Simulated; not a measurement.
**CaF2: biaxial strain in the a-b plane**

An exercise on one series of results from a longer session: the logs are not shown, and one member is left open.

Method: DFT r2SCAN, scalar-relativistic, plane waves, PAW.

### The structure to begin with

Symmetry: Fm-3m, No. 225, cubic system. Conventional cell: a = 5.516 Å, b = 5.516 Å, c = 5.516 Å, α = 90.00°, β = 90.00°, γ = 90.00°. Ca (site symmetry m-3m) has 8 F at 2.39 Å as nearest neighbours. F (site symmetry -43m) has 4 Ca at 2.39 Å as nearest neighbours.

As a file:

```
CELL_PARAMETERS angstrom
0.00000 2.75803 2.75803
2.75803 0.00000 2.75803
2.75803 2.75803 0.00000
ATOMIC_POSITIONS crystal
Ca 0.00000 0.00000 0.00000
F 0.75000 0.75000 0.75000
F 0.25000 0.25000 0.25000
```

The structure comes from the Materials Project (structure only).

Set-up of the first run:

(A quick probe on a coarse mesh, which set the mesh and smearing, is not shown.)

Contents of input.yaml:

```yaml
crystal:
  lattice:
    - [0.0, 2.7580259682, 2.7580259682]
    - [2.7580259682, 0.0, 2.7580259682]
    - [2.7580259682, 2.7580259682, 0.0]
  atoms:
    - { symbol: Ca, position: [0.0, 0.0, 0.0] }
    - { symbol: F, position: [0.75, 0.75, 0.75] }
    - { symbol: F, position: [0.25, 0.25, 0.25] }
basis:
  ecutwfc: 500
kpoints:
  mp_grid: { grid: [8, 8, 8] }
hamiltonian:
  xc: r2scan
scf:
  occupations: { method: gaussian, width: 0.02 }
output:
  forces: true
  stress: true
  eigenvalues: true
  write_density: true
  write_potential: true
  elf: true
  volumetric_format: npy
relax:
  adjacent_minimum: "off"
  f_tol: 0.005
  max_steps: 80
  cell: { stress_tol: 0.05 }
```

Run with:

```
$ dft run input.yaml --threads 1 --pin off --max-ram 2560MiB --backend cpu --events-out ev --progress --plain --runs-dir out
```

Among the steps run: Relaxing cell and atoms; Zero strain; Band edges over the zone; The cell strained by -2.0 %; The gap over the whole zone at -2.0 %; The cell strained by +2.0 %; Seeking the band edges at +2.0 %; At -4.0 %; Seeking the band edges at -4.0 %; At +4.0 %; The gap over the whole zone at +4.0 %; The cell strained by -6.0 %; The gap over the whole zone at -6.0 %; Strain +6.0 %; Band edges over the zone at +6.0 %.

One of the session's tables, all rows but one given; the rest of the session is left out.

Lengths are those of the vectors of the cell that was run; stresses in GPa:

```
strain (%)  ΔE (meV/atom)  a (Å)  b (Å)  c (Å)  gap (eV)
      -6.0           64.4  3.615  3.615  5.653      7.97
      -4.0           27.6  3.692  3.692  5.576      8.10
      -2.0            6.7  3.769  3.769  5.504      8.11
      +0.0            0.0  3.846  3.846  5.439      8.03
      +2.0              ?      ?      ?      ?         ?
      +4.0           24.1  4.000  4.000  5.331      7.39
      +6.0           52.6  4.077  4.077  5.289      7.05
```

**Question.** Estimate the row for strain (%) = +2.0.

Worked estimate for «ΔE (meV/atom)». A straight line through the neighbours (0.0, 0.0) and (4.0, 24.1) gives 0.0 + (24.1 − 0.0) × (2.0 − 0.0) / (4.0 − 0.0) = 12.1; a parabola fitted to 4 rows on both sides gives 6.2.

The run gave: ΔE (meV/atom): 6.2; a (Å): 3.923; b (Å): 3.923; c (Å): 5.381; gap (eV): 7.72. In «ΔE (meV/atom)» the line misses by +5.9 and the parabola by 0.0.

ΔE is over the unstrained cell. Stress in GPa, positive in compression, on the Cartesian axes of the input. Gaps are Kohn-Sham gaps over the whole zone.

Caveats from the session: The gap runs from 7.97 eV at -6.0 % through 8.03 to 7.05 eV at +6.0 %.

Time and hardware: 16 timed runs behind this (inputs of 3 to 6 atoms) needed 2.2 to 26 s of wall time each (median 16 s), on one thread of Arm Neoverse V1 or Intel Xeon Platinum 8488C (Sapphire Rapids). Among them: r2SCAN single point (2 runs), 2.2 to 5.9 s each; r2SCAN cell relaxation (7 runs), 13 to 26 s each. The times give a sense of scale, and aren't a controlled comparison. The hosts were shared, so the times are rough. The program was a development build.
